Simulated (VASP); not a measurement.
## PtS under changes of volume

One of the cells (19.045 Å³/atom); the others are scaled copies at fixed shape and fractional positions:

```
Pt S
1.0
     3.51760    0.00000    0.00000
     0.00000    3.51760    0.00000
     0.00000    0.00000    6.15680
Pt S
2 2
Direct
  0.00000 0.50000 0.00000
  0.50000 0.00000 0.50000
  0.00000 0.00000 0.25000
  0.00000 0.00000 0.75000
```

The cell comes from a database or a generator and needn't be the stable form of this composition.

* Program: VASP 6.6.1
* Functional: PBE
* Potentials or basis: VASP PAW PBE potentials, release 64 (Pt, S)
* Cutoff: 520 eV
* k mesh: 8 × 8 × 5
* Occupations: fermi-dirac, width 0.05 eV
* Spin: no spin polarisation

```csv
volume (Å³/atom),energy over the lowest point (meV/atom),pressure (GPa),gap on the mesh (eV)
17.552,?,?,?
17.925,28.24,9.1,0.59
18.298,11.12,5.5,0.49
19.045,0.00,-0.6,0.31
19.419,4.28,-3.1,0.23
19.792,14.14,-5.4,0.15
```

What does the run at 17.552 Å³/atom give?

Energy over the lowest point 54.36 meV/atom; pressure 13.2 GPa; gap on the mesh 0.70 eV.

Worked out: A Birch-Murnaghan fit of order 3 (a polynomial in V^(-2/3)) to the other rows has its minimum at 18.97 Å³/atom with B0 = V·E''(V) = 140 GPa and B' = 5.2 at fixed shape and positions, which overstates the stiffness. It gives 54.39 meV/atom at 17.552 Å³/atom, against the run's 54.36, and -dE/dV = 13.3 GPa, against 13.2. A straight line through the other rows of the gap, of slope -4.43 eV per unit of ln V (its deformation potential), extrapolates to 0.68 eV, against the run's 0.70.

Energies are extrapolated to zero smearing.

Caveats: spin-orbit coupling is left out, which moves the levels of the heavy elements; an odd mesh through Γ misses points on the zone boundary, where band edges often lie.

Time and hardware: 6 timed runs behind this (PBE equation of state; inputs of 4 atoms) took 55 to 64 s of wall time each (median 61 s), on one MPI rank of Intel Xeon Platinum 8488C (Sapphire Rapids). Launch command: `mpirun -np 1 vasp_std > vasp.out`. The hosts were shared with other jobs.
